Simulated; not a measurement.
**What spin–orbit coupling does to the bands of ZrRh**

```yaml
crystal:
  lattice:
    - [3.29500, 0.00000, 0.00000]
    - [0.00000, 3.29500, 0.00000]
    - [0.00000, 0.00000, 3.29500]
  atoms:
    - { symbol: Zr, position: [0.50000, 0.50000, 0.50000] }
    - { symbol: Rh, position: [0.00000, 0.00000, 0.00000] }
```

Atom numbers follow the list: Zr1, Rh2.

The conventional cell has a = 3.295 Å, b = 3.295 Å, c = 3.295 Å, α = 90.00°, β = 90.00°, γ = 90.00°. Around Zr (atom 1) lie 8 Rh at 2.85 Å. Around Rh (atom 2) lie 8 Zr at 2.85 Å.

The cell is COD entry 1523579, as deposited and not checked against the literature; nothing was relaxed.

Spin polarisation is left out, and whether a magnetic state lies lower isn't shown here.

All numbers are computed: DFT, PBE, all-electron LAPW, scalar-relativistic; DFT, PBE, all-electron LAPW, Dirac equation with spin-orbit coupling.

Numerical set-up: a Γ-centred 10×10×10 k mesh, Fermi–Dirac smearing of 0.03 eV, basis error target 0.25 meV/atom, no spin polarisation.

Levels between -4 and 3 eV, each run counted from its own valence-band top where it has a gap, else its Fermi level. Scalar levels are listed once for both spins; with the coupling every spinor state is counted. Levels near the edges of the range can cross them.

Task: At Γ (0.000, 0.000, 0.000) the scalar-relativistic levels are -2.38 (×3), 0.99 (×2). What are they with spin–orbit coupling?

Result: -2.46 (×4), -2.24 (×2), 0.99 (×4).

Task: At R (0.500, 0.500, 0.500) the scalar-relativistic levels are -3.31 (×3), -2.22 (×3), -1.02 (×2). What are they with spin–orbit coupling?

Result: -3.35 (×4), -3.27 (×2), -2.34 (×2), -2.17 (×4), -1.01 (×4).

Task: At M (0.500, 0.500, 0.000) the scalar-relativistic levels are -3.57 (×2), -1.07, -0.35, 1.06 (×2), 1.62. What are they with spin–orbit coupling?

Result: -3.63 (×2), -3.53 (×2), -1.08 (×2), -0.35 (×2), 1.04 (×2), 1.05 (×2), 1.62 (×2).

Run times: of two timed runs behind this (inputs of 2 atoms), the shorter took 44 s of wall time and the longer 85 s, on one thread (processor not recorded). The program was a development build.
